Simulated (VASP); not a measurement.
# Fe (Fmmm) in VASP: a series of runs

Runs on Fe. Level: r2SCAN. Tasks: single point.

All numbers are computed with VASP 6.6.1; they aren't measurements. Logs are shortened: lines on timing, memory, paths and dates and some standing lists are left out, and cuts for length are marked.

## 1. The structure

It takes space group Fmmm (No. 69, orthorhombic). Conventional cell: a = 2.566 Å, b = 4.287 Å, c = 9.138 Å, α = 90.00°, β = 90.00°, γ = 90.00°. Fe (site symmetry mm2) is surrounded by 9 Fe at 2.41 to 2.57 Å.

The cell was built by a generator and needn't be a form met in nature.

## 2. Single point, r2SCAN, collinear spin, typed start

Contents of POSCAR:

```
Fe
1.0
    0.0000000000      2.1435085512      4.5691542890
    1.2828884671      0.0000000000      4.5691542890
    1.2828884671      2.1435085512      0.0000000000
Fe
2
Direct
    0.1320839761      0.1320839761      0.8679160239
    0.8679160239      0.8679160239      0.1320839761
```

Contents of INCAR.step1:

```
PREC = Accurate
ENCUT = 520
ISMEAR = 0
SIGMA = 0.1
LREAL = F
LASPH = T
NELM = 150
ISPIN = 2
MAGMOM = 3.15 3.15
LMAXMIX = 4
NBANDS = 19
GGA = PE
ALGO = Normal
EDIFF = 1E-4
LWAVE = T
LCHARG = F
```

Contents of INCAR.step2:

```
PREC = Accurate
ENCUT = 520
EDIFF = 1E-6
ISMEAR = 0
SIGMA = 0.1
LREAL = F
LASPH = T
NELM = 150
ALGO = Normal
ISIF = 2
LWAVE = F
LCHARG = F
ISPIN = 2
MAGMOM = 3.15 3.15
LORBIT = 11
LMAXMIX = 4
METAGGA = R2SCAN
LMIXTAU = T
NBANDS = 19
ISTART = 1
```

Contents of KPOINTS:

```
Automatic mesh
0
Gamma
  8 8 8
```

Potentials or basis: VASP PAW PBE potentials, release 64 (Fe).

Started as:

```console
> cat potpaw_PBE.64/Fe/POTCAR > POTCAR
> cp INCAR.step1 INCAR
> mpirun -np 1 vasp_std > vasp.out
> cp INCAR.step2 INCAR
> mpirun -np 1 vasp_std > vasp.out
```

OUTCAR:

```text
PREC = Accurate
   ENCUT = 520
   EDIFF = 1E-6
   ISMEAR = 0
   LREAL = F
   LASPH = T
   NELM = 150
   ISIF = 2
   ISPIN = 2
   LORBIT = 11
   METAGGA = R2SCAN
   ISTART = 1

 ion  position               nearest neighbor table
   1  0.132  0.132  0.868-   2 2.41   2 2.51   2 2.51   2 3.04   2 3.04
   2  0.868  0.868  0.132-   1 2.41   1 2.51   1 2.51   1 3.04   1 3.04

  LATTYP: Found a face centered orthorhombic cell.
 ALAT       =     2.5657769342
 B/A-ratio  =     1.6708456005
 C/A-ratio  =     3.5616145956

  Lattice vectors:

 A1 = (   0.0000000000,   2.1435085512,   4.5691542890)
 A2 = (   1.2828884671,   0.0000000000,   4.5691542890)
 A3 = (   1.2828884671,   2.1435085512,   0.0000000000)

Analysis of symmetry for initial positions (statically):
=====================================================================
 Subroutine PRICEL returns:
 Original cell was already a primitive cell.

 Routine SETGRP: Setting up the symmetry group for a
 face centered orthorhombic supercell.

 Subroutine GETGRP returns: Found  8 space group operations
 (whereof  8 operations were pure point group operations)
 out of a pool of  8 trial point group operations.

The static configuration has the point symmetry D_2h.

Analysis of symmetry for dynamics (positions and initial velocities):
=====================================================================
 Subroutine PRICEL returns:
 Original cell was already a primitive cell.

 Routine SETGRP: Setting up the symmetry group for a
 face centered orthorhombic supercell.

 Subroutine GETGRP returns: Found  8 space group operations
 (whereof  8 operations were pure point group operations)
 out of a pool of  8 trial point group operations.

The dynamic configuration has the point symmetry D_2h.

Analysis of structural, dynamic, and magnetic symmetry:
=====================================================================
 Subroutine PRICEL returns:
 Original cell was already a primitive cell.

 Routine SETGRP: Setting up the symmetry group for a
 face centered orthorhombic supercell.

 Subroutine GETGRP returns: Found  8 space group operations
 (whereof  8 operations were pure point group operations)
 out of a pool of  8 trial point group operations.

The overall configuration has the point symmetry D_2h.

 Subroutine INISYM returns: Found  8 space group operations
 (whereof  8 operations are pure point group operations),
 and found     1 'primitive' translations

----------------------------------------------------------------------------------------

                                     Primitive cell

  volume of cell :      25.1293

  direct lattice vectors                    reciprocal lattice vectors
     0.000000000  2.143508551  4.569154289    -0.389745495  0.233262424  0.109429441
     1.282888467  0.000000000  4.569154289     0.389745495 -0.233262424  0.109429441
     1.282888467  2.143508551  0.000000000     0.389745495  0.233262424 -0.109429441

  length of vectors
     5.046959463  4.745837517  2.498085613     0.467212705  0.467212705  0.467212705

  position of ions in fractional coordinates (direct lattice)
     0.132083976  0.132083976  0.867916024
     0.867916024  0.867916024  0.132083976

  ion indices of the primitive-cell ions
   primitive index   ion index
                 1           1
                 2           2

----------------------------------------------------------------------------------------

 KPOINTS: Automatic mesh

Automatic generation of k-mesh.
 Grid dimensions read from file:
 generate k-points for:    8    8    8

 Generating k-lattice:

  Cartesian coordinates                     Fractional coordinates (reciprocal lattice)
    -0.048718187  0.029157803  0.013678680     0.125000000 -0.000000000 -0.000000000
     0.048718187 -0.029157803  0.013678680     0.000000000  0.125000000  0.000000000
     0.048718187  0.029157803 -0.013678680     0.000000000  0.000000000  0.125000000

  Length of vectors
     0.058401588  0.058401588  0.058401588

  Shift w.r.t. Gamma in fractional coordinates (k-lattice)
     0.000000000  0.000000000  0.000000000

 Subroutine IBZKPT returns following result:
 ===========================================

 Found     95 irreducible k-points:

 Following reciprocal coordinates:
            Coordinates               Weight
  0.000000  0.000000  0.000000      1.000000
  0.125000 -0.000000 -0.000000      8.000000
  0.250000 -0.000000 -0.000000      8.000000
  0.375000  0.000000 -0.000000      8.000000
  0.500000 -0.000000 -0.000000      4.000000
  0.125000  0.125000  0.000000      2.000000
[... 16 lines left out ...]
  0.250000  0.000000  0.125000      8.000000
  0.375000  0.000000  0.125000      8.000000
 [... further k-points ...]
   k-points           NKPTS =     95   k-points in BZ     NKDIM =     95   number of bands    NBANDS=     19
   number of dos      NEDOS =    301   number of ions     NIONS =      2
   total plane-waves  NPLWV =  28800
   dimension x,y,z NGX =    40 NGY =   36 NGZ =   20
   dimension x,y,z NGXF=    80 NGYF=   72 NGZF=   40
   ions per type =               2
   NGX,Y,Z   is equivalent  to a cutoff of  13.18, 12.61, 13.31 a.u.
   NGXF,Y,Z  is equivalent  to a cutoff of  26.35, 25.22, 26.62 a.u.
 SYSTEM =  unknown system
   PREC   = accura    normal or accurate (medium, high low for compatibility)
   ISTART =      1    job   : 0-new  1-cont  2-samecut
   ICHARG =      0    charge: 1-file 2-atom 10-const
   ISPIN  =      2    spin polarized calculation?
   LNONCOLLINEAR =      F non collinear calculations
   LSORBIT =      F    spin-orbit coupling
   LASPH  =      T    aspherical Exc in radial PAW
   ENCUT  =  520.0 eV  38.22 Ry    6.18 a.u.   9.38  8.82  4.64*2*pi/ulx,y,z
   NELM   =    150;   NELMIN=  2; NELMDL=  0     # of ELM steps
   EDIFF  = 0.1E-05   stopping-criterion for ELM
   LREAL  =      F    real-space projection
   EDIFFG = 0.1E-04   stopping-criterion for IOM
   NSW    =      0    number of steps for IOM
   IBRION =     -1    ionic relax: 0-MD 1-quasi-New 2-CG
   NFREE  =      0    steps in history (QN), initial steepest desc. (CG)
   ISIF   =      2    stress and relaxation
   ISYM   =      2    0-nonsym 1-usesym 2-fastsym
   POTIM  = 0.5000    time-step for ionic-motion
   TEBEG  =    0.0;   TEEND  =   0.0 temperature during run
   PSTRESS=    0.0 pullay stress
   NELECT =      16.0000    total number of electrons
   NUPDOWN=      -1.0000    fix difference up-down
   EMIN   =  10.00;   EMAX   =-10.00  energy-range for DOS
   EFERMI =   0.00;   METHOD = LEGACY
   ISMEAR =     0;   SIGMA  =   0.10  broadening in eV -4-tet -1-fermi 0-gaus
   EFERMI_NEDOS =   21; number of points for ismear=-14 and -15
   IALGO  =     38    algorithm
   IMIX   =      4    mixing-type and parameters
     AMIX     =   0.40;   BMIX     =  1.00
     AMIX_MAG =   1.60;   BMIX_MAG =  1.00
  volume/ion in A,a.u.               =      12.56        84.79
  Fermi-wavevector in a.u.,A,eV,Ry     =   1.408385  2.661462 26.987828  1.983549
  Thomas-Fermi vector in A             =   2.530548
   LORBIT       =     11    0 simple, 1 ext, 2 COOP (PROOUT), +10 PAW based schemes
   METAGGA = R2SCAN    functional components
   LHFCALC =     F    Hartree Fock is set to
   AEXX    =    0.0000 exact exchange contribution
   IVDW    =     0    specifies the selected vdW correction
   LEPSILON=     F    determine dielectric tensor
   LRPA    =     F    only Hartree local field effects (RPA)
 spin polarized calculation
 Gauss-broadening in eV      SIGMA  =   0.10
  energy-cutoff  :      520.00
  volume of cell :       25.13
 maximum number of plane-waves:       696
 NGX is ok and might be reduce to    40
   NGX = 19   NGY = 17   NGZ =  9

 number of electron      16.0000005 magnetization       5.5784158

 Free energy of the ion-electron system (eV)
  ---------------------------------------------------
  ext. energy  EPLUGINS =         0.00000000
  ---------------------------------------------------
  free energy    TOTEN  =       -28.22535181 eV

  energy without entropy =      -28.21983427  energy(sigma->0) =      -28.22259304

 E-fermi :   5.4117     XC(G=0): -13.5483

 val. band max:        5.3955686822   @ k =   0.2500   0.5000   0.1250
 cond. band min:       5.4132456759   @ k =  -0.2500   0.1250   0.3750
 fundamental gap:      0.0176769938
 Fermi energy:         5.4116939888

 spin component 1

 k-point     1 :       0.0000    0.0000    0.0000
  band No.  band energies     occupation
      1      -3.3375      1.00000
      2       0.0933      1.00000
      3       1.1238      1.00000
      4       2.0005      1.00000
      5       2.1508      1.00000
      6       2.2525      1.00000
[... 11 lines left out ...]
     18      31.6551      0.00000
     19      32.0739      0.00000
[... 485 lines left out ...]
 k-point    24 :       0.3750    0.0000    0.1250
  band No.  band energies     occupation
      1      -0.2003      1.00000
      2       0.4679      1.00000
      3       1.1169      1.00000
      4       1.3103      1.00000
      5       1.6608      1.00000
      6       2.1029      1.00000
[... 11 lines left out ...]
     18      27.5317      0.00000
     19      28.2158      0.00000

 [... further k-points ...]

 spin component 2

 k-point     1 :       0.0000    0.0000    0.0000
  band No.  band energies     occupation
      1      -3.6952      1.00000
      2       1.4343      1.00000
      3       3.4083      1.00000
      4       3.9086      1.00000
      5       5.4144      0.48491
      6       5.6128      0.00222
[... 11 lines left out ...]
     18      32.9927      0.00000
     19      33.1957      0.00000
[... 485 lines left out ...]
 k-point    24 :       0.3750    0.0000    0.1250
  band No.  band energies     occupation
      1       0.0054      1.00000
      2       2.8166      1.00000
      3       3.7850      1.00000
      4       4.1016      1.00000
      5       4.2440      1.00000
      6       5.3374      0.85325
[... 11 lines left out ...]
     18      28.2727      0.00000
     19      29.4486      0.00000

 [... further k-points ...]
[... 5 lines left out ...]
  --------------------------------------------------------------------------------------
  -------------------------------------------------------------------------------------
  Total       -0.0653664     -0.0759850     -0.0745095     -0.0000000      0.0000000      0.0000000
  in kB       -4.1675912     -4.8446074     -4.7505347     -0.0000000      0.0000000      0.0000000
  external PRESSURE =      -4.5875778 kB  Pullay stress =       0.0000000 kB

 VOLUME and BASIS-vectors are now :
 -----------------------------------------------------------------------------
  energy-cutoff  :      520.00
  volume of cell :       25.13
      direct lattice vectors                 reciprocal lattice vectors
     0.000000000  2.143508551  4.569154289    -0.389745495  0.233262424  0.109429441
     1.282888467  0.000000000  4.569154289     0.389745495 -0.233262424  0.109429441
     1.282888467  2.143508551  0.000000000     0.389745495  0.233262424 -0.109429441

 POSITION                                       TOTAL-FORCE (eV/Angst)
 -----------------------------------------------------------------------------------
      1.28289      2.14351      1.20702         0.000000      0.000000      0.015277
      1.28289      2.14351      7.93128         0.000000      0.000000     -0.015277
 -----------------------------------------------------------------------------------
    total drift:                                0.000000      0.000000     -0.000000

  FREE ENERGIE OF THE ION-ELECTRON SYSTEM (eV)
  ---------------------------------------------------
  free  energy   TOTEN  =       -28.2253518051 eV

  energy  without entropy=      -28.2198342730  energy(sigma->0) =      -28.22259304

 total charge

# of ion       s       p       d       tot
------------------------------------------
    1        0.481   0.493   6.178   7.152
    2        0.481   0.493   6.178   7.152
--------------------------------------------------
tot          0.962   0.985  12.355  14.303

 magnetization (x)

# of ion       s       p       d       tot
------------------------------------------
    1        0.001  -0.060   2.893   2.834
    2        0.001  -0.060   2.893   2.834
--------------------------------------------------
tot          0.003  -0.121   5.786   5.668
```

Wall time 4.4 min (1 thread of Intel Xeon Platinum 8488C (Sapphire Rapids), shared host); peak memory 0.24 GiB.

What came out:

* Free energy: -28.2254 eV
* Pressure: -0.5 GPa
* Largest force: 0.015 eV/Å
* Band gap on the k mesh: none (metal or under the smearing width)
* Net moment: 5.58 μB per cell
* Site moments: Fe +2.83 μB
* Valence electrons inside the program's atomic spheres: Fe 7.15

Forces on the atoms (eV/Å):
```
Fe   0.000  0.000  0.015
Fe   0.000  0.000 -0.015
```

Caveat: the k mesh is coarse (spacing up to 0.37 Å⁻¹), so the values aren't converged; the PAW data sets were made with another functional, which shifts forces and pressure a little.

## 3. Single point, r2SCAN, collinear spin, typed start

Contents of POSCAR:

```
Fe
1.0
    2.3996124479     -1.5859602602      0.0000000000
    2.3996124479      1.5859602602      0.0000000000
    0.0000000000      0.0000000000      6.4695271510
Fe
4
Direct
    0.8500000000      0.1500000000      0.1170000000
    0.6500000000      0.3500000000      0.6170000000
    0.1500000000      0.8500000000      0.8830000000
    0.3500000000      0.6500000000      0.3830000000
```

Contents of INCAR.step1:

```
SYSTEM = Fe
  PREC = Accurate
  ENCUT = 520
  ISMEAR = 0
  SIGMA = 0.1
  LREAL = .False.
  LASPH = .True.
  NELM = 150
  ISPIN = 2
  MAGMOM = 4 4 4 4
  LMAXMIX = 4
  NBANDS = 28
  GGA = PE
  ALGO = Normal
  EDIFF = 1E-4
  LWAVE = .True.
  LCHARG = .False.
```

Contents of INCAR.step2:

```
SYSTEM = Fe
  PREC = Accurate
  ENCUT = 520
  EDIFF = 1E-6
  ISMEAR = 0
  SIGMA = 0.1
  LREAL = .False.
  LASPH = .True.
  NELM = 150
  ALGO = Normal
  ISIF = 2
  LWAVE = .False.
  LCHARG = .False.
  ISPIN = 2
  MAGMOM = 4 4 4 4
  LORBIT = 11
  LMAXMIX = 4
  METAGGA = R2SCAN
  LMIXTAU = .True.
  NBANDS = 28
  ISTART = 1
```

Contents of KPOINTS:

```
Automatic mesh
0
Gamma
  6 6 4
  0 0 0
```

Potentials or basis: VASP PAW PBE potentials, release 64 (Fe).

Started as:

```console
> cat potpaw_PBE.64/Fe/POTCAR > POTCAR
> cp INCAR.step1 INCAR
> mpirun -np 1 vasp_std > vasp.out
> cp INCAR.step2 INCAR
> mpirun -np 1 vasp_std > vasp.out
```

It took 4.8 min on 1 thread of Intel Xeon Platinum 8259CL at 2.50GHz (Skylake/Cascade Lake), shared host; peak memory 0.24 GiB.

Results (log left out):

```
Free energy                                           : -52.0322 eV
Pressure                                              : 24.7 GPa
Largest force                                         : 7.041 eV/Å
Band gap on the k mesh                                : none (metal or under the smearing width)
Net moment                                            : 10.56 μB per cell
Site moments                                          : Fe +2.63 μB
Valence electrons inside the program's atomic spheres : Fe 7.44
```

Forces in eV/Å, atoms in the order of the input:
```
Fe   0.000  4.442  5.463
Fe   0.000 -4.442  5.463
Fe   0.000 -4.442 -5.463
Fe   0.000  4.442 -5.463
```

Stress tensor (GPa, compression positive):
```
-26.94   0.00   0.00
  0.00  24.28   0.00
  0.00   0.00  76.66
```

Levels at points of the mesh, in eV from the Fermi level:
Spin up:
```
           k point  band 18  band 19  band 20  band 21  band 22  band 23  band 24  band 25  band 26  band 27
(0.00, 0.00, 0.00)    -1.50    -1.33    -1.16    -1.10    -0.28     0.71     5.85    11.97    14.17    14.85
(0.50, 0.00, 0.00)    -1.06    -0.91    -0.91    -0.27    -0.27     1.41     1.41     5.71     5.71    12.34
(0.50, 0.50, 0.00)    -1.02    -0.53    -0.23     0.62     2.77     4.06     4.57     5.18     5.36     7.74
(0.00, 0.00, 0.50)    -1.14    -1.13    -1.13    -0.57    -0.57     1.95     1.95    14.72    14.72    15.47
(0.50, 0.00, 0.50)    -1.29    -1.12    -1.12    -0.71    -0.71     1.28     1.28     7.69     7.69     9.71
(0.50, 0.50, 0.50)    -1.29    -0.21    -0.21     1.27     1.27     3.17     3.17     8.45     8.45     8.87
```
Spin down:
```tsv
k point	band 6	band 7	band 8	band 9	band 10	band 11	band 12	band 13	band 14	band 15
(0.00, 0.00, 0.00)	-1.98	-1.71	-1.31	-0.56	-0.15	0.02	0.40	0.48	0.83	0.94
(0.50, 0.00, 0.00)	-2.49	-1.54	-1.54	-0.93	-0.93	0.29	0.29	0.94	0.94	1.29
(0.50, 0.50, 0.00)	-2.31	-2.25	-2.25	-1.89	-1.07	0.05	0.61	1.45	1.49	1.77
(0.00, 0.00, 0.50)	-2.18	-1.77	-1.77	-0.30	-0.30	0.06	0.06	1.20	1.20	1.27
(0.50, 0.00, 0.50)	-2.26	-1.94	-1.94	-0.59	-0.59	0.27	0.27	0.76	0.76	1.77
(0.50, 0.50, 0.50)	-2.99	-2.44	-2.44	-2.29	-2.29	1.44	1.44	1.70	1.70	2.25
```

Caveat: the k mesh is coarse (spacing up to 0.40 Å⁻¹), so the values aren't converged; so large a pressure means that the cell lies far from this level's equilibrium, or that cutoff or potentials fall short; the potentials were made for another functional, which shifts forces and pressure.

(Continued in part 2 of 2.)
